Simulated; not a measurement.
**RbH: the gap under strain**

RbH, Fm-3m, a = 6.044 Å. The program: PBE, PAW, 420 eV, Γ-centred 6×6×4 mesh on 4 atoms, Gaussian smearing 0.02 eV; no spin polarisation. Series: biaxial strain in the a-b plane, c and atoms relaxed; x is the strain in per cent. The axes a, b, c are those of the computed cell (4.274, 4.274, 6.044 Å), along [1 1 0], [-1 1 0], [0 0 1] of the cell named above. The gap is sought over the whole zone.

```tsv
x (%)	gap y (eV)
-4.5	2.870
-3.0	2.892
-1.5	?
0.0	2.919
1.5	2.926
3.0	2.928
4.5	2.928
```

Problem. Fit y = E0 + c1 x + c2 x² to the other rows, give the deformation potential for this strain, and predict the missing gap.

Solution. Least squares on the rows shown. y = 2.9189 + 0.0063048 x − 0.00098201 x². The deformation potential is 100 c1 = 0.63 eV per unit strain. With a term in x³ added, the coefficient of x becomes 0.005741, 9 % less, which shows how far this figure hangs on the form. At x = -1.5 the fit asked for gives 2.907 eV. The run gave 2.909 eV, so the fit is 0.002 eV too low, a small miss on the scale of the series.

Semilocal functionals give gaps under the measured ones; changes of the gap mostly carry over better.

Timing: 14 of the runs behind this (inputs of 4 atoms) took 2.1 to 12 s of wall time each (median 7.4 s), on one thread (processor not recorded). Of these: PBE single point, 2.1 s; PBE cell relaxation (6 runs), 10 to 12 s each. This isn't a like-for-like benchmark. The program was a development build.
